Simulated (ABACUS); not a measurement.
MnPt3 under changes of volume

One of the cells (14.830 Å³/atom); the others are scaled copies at fixed shape and fractional positions:

```
CELL_PARAMETERS angstrom
3.90000 0.00000 0.00000
0.00000 3.90000 0.00000
0.00000 0.00000 3.90000
ATOMIC_POSITIONS crystal
Pt 0.50000 0.50000 0.00000
Pt 0.50000 0.00000 0.50000
Pt 0.00000 0.50000 0.50000
Mn 0.00000 0.00000 0.00000
```

| Quantity | Value |
| --- | --- |
| Program | ABACUS 3.10.1 |
| Functional | PBEsol |
| Potentials or basis | PseudoDojo NC SR 0.4.1 PBEsol standard |
| Cutoff | 1320 eV |
| Density cutoff | 5279 eV |
| Basis | plane waves |
| k mesh | 7 × 7 × 7 |
| Occupations | fermi-dirac, width 0.05 eV |
| Spin | collinear spin, ferromagnetic start |
| Starting moments | [0.0, 0.0, 0.0, 4.0] μB |

```csv
volume (Å³/atom),energy over the lowest point (meV/atom),pressure (GPa),moment (μB per cell)
13.940,19.98,11.4,4.19
14.237,?,?,?
14.533,0.00,-0.2,4.21
14.830,4.96,-5.1,4.22
15.126,18.32,-9.3,4.22
15.423,39.06,-13.0,4.23
15.720,66.27,-16.3,4.23
```

**Question.** What does the run at 14.237 Å³/atom give?

**Answer.** Energy over the lowest point 4.57 meV/atom; pressure 5.2 GPa; moment 4.20 μB per cell.

Worked out: A Birch-Murnaghan fit of order 3 (a polynomial in V^(-2/3)) to the other rows has its minimum at 14.52 Å³/atom with B0 = V·E''(V) = 253 GPa and B' = 5.3. It gives 4.54 meV/atom at 14.237 Å³/atom, against the run's 4.57, and -dE/dV = 5.3 GPa, against 5.2. A straight line through the other rows of the moment, of slope 0.0226 μB per Å³/atom, gives 4.20 μB, against the run's 4.20.

Energies are extrapolated to zero smearing.

Timing: 7 timed runs behind this (PBEsol equation of state; inputs of 4 atoms) needed 38 to 51 s of wall time each (median 42 s), on 4 MPI ranks of Intel Xeon 6975P-C (Granite Rapids). Launch command: `OMP_NUM_THREADS=1 mpirun -np 4 abacus > log`. The hosts were shared with other jobs, which can slow a run.
